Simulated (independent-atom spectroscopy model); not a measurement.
Line intensities are computed for a thin foil, without absorption or detector efficiency. Only a fixed set of main lines is modelled (Kα, Kβ; from Sc Lℓ, Lη, Lα, Lβ1-4,6,15, Lγ1-3; from Gd Mα and Mβ, which are rough), and Siegbahn partners within 80 eV are merged at their weighted mean. Lines under 0.5 % are left out. Conditions: 120 keV beam, spectrum up to 20 keV.

Q: Every element of the compound shows at least one peak. Which elements are present, and in what ratio?

```
energy (keV)  relative intensity
       0.678                 7.3
       0.693                 1.9
       0.776                83.0
       0.791                23.7
       0.866                 4.6
       1.204                 4.5
       1.245                 1.7
       1.379               100.0
       1.419                42.7
       1.490                 5.9
       3.313                47.6
       3.590                 5.5
       6.925                91.5
       7.649                12.4
      11.208                66.9
      12.494                10.0
      12.652                0.55
```

In this model the signal per atom, relative to the largest, is 0.915 for the peak at 6.925, 1.00 for the peak at 1.379, 0.953 for the peak at 3.313.

A: KCo₂Se₂. Assignments: 0.678 Co Lℓ, 0.693 Co Lη, 0.776 Co Lα1,2, 0.791 Co Lβ1, 0.866 Co Lβ3,4, 1.204 Se Lℓ, 1.245 Se Lη, 1.379 Se Lα1,2, 1.419 Se Lβ1, 1.490 Se Lβ3,4, 3.313 K Kα1,2, 3.590 K Kβ1,3, 6.925 Co Kα1,2, 7.649 Co Kβ1,3, 11.208 Se Kα1,2, 12.494 Se Kβ1,3, 12.652 Se Kβ2. Intensity over signal per atom gives Co 91.5/0.915 ≈ 100, Se 100.0/1.00 ≈ 100, K 47.6/0.953 ≈ 50, in the ratio 2 : 2 : 1.
